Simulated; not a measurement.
## Ti2O: equation of state with PBEsol+D3(BJ)

The system is Ti2O.

```
CELL_PARAMETERS angstrom
2.99526 0.00000 0.00000
-1.49763 2.59397 0.00000
0.00000 0.00000 4.83547
ATOMIC_POSITIONS crystal
Ti 0.33333 0.66667 0.72126
Ti 0.66667 0.33333 0.27874
O 0.00000 0.00000 0.00000
```

The cell isn't the ideal one: volume scaled by 1.08.

```json
{
 "Program": "unnamed code",
 "Task": "equation of state",
 "Functional": "PBEsol",
 "Dispersion": "D3(BJ)",
 "Potentials or basis": "PseudoDojo PBEsol",
 "Cutoff": "1143 eV",
 "Density cutoff": "4572 eV",
 "k mesh": "10 × 10 × 6",
 "Occupations": "cold, width 0.05 eV",
 "Spin": "no spin polarisation"
}
```

- Equilibrium volume: 11.46 Å³/atom (rough: see the caveat)
- Bulk modulus at fixed shape and positions: 215 GPa (rough)

Energy against volume, from the lowest point:
```tsv
volume (Å³/atom)	energy (meV/atom)
11.772	0.00
12.022	11.51
12.273	28.69
12.523	50.94
12.774	77.70
13.024	108.48
13.275	142.85
```

All runs of the series together: 36 s on 2 threads of Arm Neoverse V2, with other jobs on the host.

Caveat: the minimum lies near or beyond the end of the volumes run; the cell was scaled at fixed shape and fractional positions, which overstates the stiffness of a crystal with free parameters, most of all of layers and chains.
